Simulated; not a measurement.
The system is NiO2.

```
CELL_PARAMETERS angstrom
1.40213 0.80952 6.97429
-1.40213 0.80952 6.97429
0.00000 -1.61904 6.97429
ATOMIC_POSITIONS crystal
Ni 0.00000 0.00000 0.00000
O 0.37879 0.37879 0.37879
O 0.62121 0.62121 0.62121
```

The cell comes from a database or a generator and needn't be the stable form of this composition.

Base run:

| Quantity | Value |
| --- | --- |
| Program | unnamed code |
| Functional | PBEsol |
| Potentials or basis | all-electron LAPW, scalar-relativistic |
| Cutoff | 439 eV (chosen from the basis error) |
| Basis error allowed | 0.002 eV/atom |
| k mesh | 11 × 11 × 11 |
| Occupations | fermi-dirac, width 0.05 eV |
| Spin | collinear spin, ferromagnetic start |
| Starting moments | [1.0, 0.0, 0.0] μB |
| Hubbard terms | Ni d U = 8 eV |

Its results: band gap on the k mesh 0.77 eV, indirect (least direct gap 0.90 eV); pressure 1.9 GPa; net moment 0.00 μB per cell; largest force 0.145 eV/Å.

Task: The run is repeated on the same cell with these changes: hubbard terms from Ni d U = 8 eV to Ni d U = 2 eV. What comes out?

Result: Band gap on the k mesh 1.65 eV, indirect (least direct gap 1.86 eV); pressure -3.6 GPa; net moment 0.00 μB per cell; largest force 0.428 eV/Å.

Caveats: the magnetic state may not be the lowest; U is the effective U less J, on atomic orbitals that reach past the spheres; an odd mesh through Γ misses points on the zone boundary, where band edges often lie; the starting moments weren't kept.

Of two timed runs behind this (inputs of 3 atoms), the shorter took 56 s of wall time and the longer 94 s, on 4 threads of Arm Neoverse V2. Launch command: `dft run input.yaml --threads 4 --pin off --max-ram 12288MiB --backend cpu --events-out ev --progress --plain --runs-dir out`. The hosts were shared, so the times are rough. The program was a development build.
